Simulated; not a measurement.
## AlAgS₂ (P3m1), zone-centre modes

Theory: DFT PBE, scalar-relativistic, plane waves, PAW. The runs took a 420 eV cutoff, a Γ-centred 9×9×2 mesh and Gaussian smearing (0.05 eV). No spin polarisation.

Reference structure (relaxed at this level; it needn't be the usual structure):

```yaml
crystal:
  lattice:
    - [3.54201, 0.00000, 0.00000]
    - [-1.77100, 3.06747, 0.00000]
    - [0.00000, 0.00000, 13.75909]
  atoms:
    - { symbol: Al, position: [0.00000, 0.00000, 0.00415] }
    - { symbol: Al, position: [0.00000, 0.00000, 0.50415] }
    - { symbol: Ag, position: [0.33333, 0.66667, 0.27166] }
    - { symbol: Ag, position: [0.33333, 0.66667, 0.77166] }
    - { symbol: S, position: [0.33333, 0.66667, 0.09465] }
    - { symbol: S, position: [0.33333, 0.66667, 0.59465] }
    - { symbol: S, position: [0.66667, 0.33333, 0.40204] }
    - { symbol: S, position: [0.66667, 0.33333, 0.90204] }
```

Harmonic modes by finite displacements of 0.02 Å, without the LO–TO term. The cell doubles the primitive one, so its zone centre also holds the primitive cell's point q = (0, 0, 1/2).

(1) At this geometry, is the structure stable against these modes?

(2) List the wavenumbers in cm⁻¹.

Answers

(1) Barely, if at all: no mode is imaginary beyond 10 cm⁻¹, but one beside the three translations lies at 14 cm⁻¹, within the noise of such a run.

(2) 0, 0, 0, 14, 14, 26, 26, 53, 53, 115, 156, 156, 164, 167, 167, 188, 308, 308, 312, 312, 332, 338, 429, 461.

Cost: 1 run of about 3.7 core-minutes, on Arm Neoverse V2 (shared hosts).